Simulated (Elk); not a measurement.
Crystal: Lu.

```
Lu
1.0
    -1.95411    1.95411    1.95411
     1.95411   -1.95411    1.95411
     1.95411    1.95411   -1.95411
Lu
1
Direct
  0.00000 0.00000 0.00000
```

This isn't the form of Lu at room conditions, which is hcp.

```yaml
Program: Elk 11.2.3 (patched build)
Task: single point
Functional: PBE
Potentials_or_basis: APW+lo
rgkmax: 8
k_mesh: 10 × 10 × 10
Occupations: fermi-dirac, width 0.05 eV
Spin: no spin polarisation
tasks: "[0]"
Muffin-tin_radii: Lu 2.8 bohr
gmaxvr: 14
lmaxapw: 9
lmaxo: 8
nrmtscf: 1.5
nempty: 8
epspot: 1e-06
epsengy: 1e-05
maxscl: 120
```

On this cell: band gap on the k mesh none (metal or under the smearing width).

The same run follows on a disturbed copy (cell strained at random at fixed volume):

```
Lu
1.0
    -1.96151    1.98599    1.95506
     1.97238   -1.98057    1.96051
     1.91614    1.93521   -1.94964
Lu
1
Cartesian
  0.0208 -0.0095 0.0206
```

Question: What changes?

Answer: The energy (extrapolated to zero smearing) moves by +0.9 meV/atom; band gap on the k mesh none (metal or under the smearing width).

Of two timed runs behind this (PBE single point), the shorter took 11 s of wall time and the longer 2.2 min, on 2 to 4 threads of Arm Neoverse N1. Launch command of the longer: `OMP_NUM_THREADS=2 elk`. The hosts were shared, so the times are rough.
